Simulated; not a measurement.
# TiTe2: the effect of functional

TiTe2:

```
Te Ti
1.0
     3.77700    0.00000    0.00000
    -1.88850    3.27098    0.00000
     0.00000    0.00000    6.49800
Te Ti
2 1
Direct
  0.33333 0.66667 0.73720
  0.66667 0.33333 0.26280
  0.00000 0.00000 0.00000
```

Alike in all runs:

```yaml
Program: an electronic-structure code
Task: band structure
Potentials_or_basis: all-electron LAPW, scalar-relativistic
Basis_error_allowed: 0.002 eV/atom
k_mesh: 8 × 8 × 4
Occupations: fermi-dirac, width 0.05 eV
Spin: no spin polarisation
```

```csv
functional,cutoff,pressure (GPa),largest force (eV/Å)
PBEsol,221 eV (chosen from the basis error),-2.3,0.13
LDA,221 eV (chosen from the basis error),-4.1,0.31
r2SCAN,222 eV (chosen from the basis error),0.9,0.22
PBE,222 eV (chosen from the basis error),?,?
```

Question: What does the run with functional PBE give?

Answer: Pressure 0.9 GPa; largest force 0.01 eV/Å.

Caveats: this functional lacks dispersion, which binds the layers, so the pressure and a relaxed spacing across them are unreliable (some runs).

Wall time of the runs with 3 atoms in the input: LDA band structure, 13 s; PBEsol band structure, 13 s; PBE band structure, 13 s; r2SCAN band structure, 16 s. They ran on 2 threads of Arm Neoverse V2. This isn't a like-for-like benchmark. The hosts were shared with other jobs. The program was a development build.
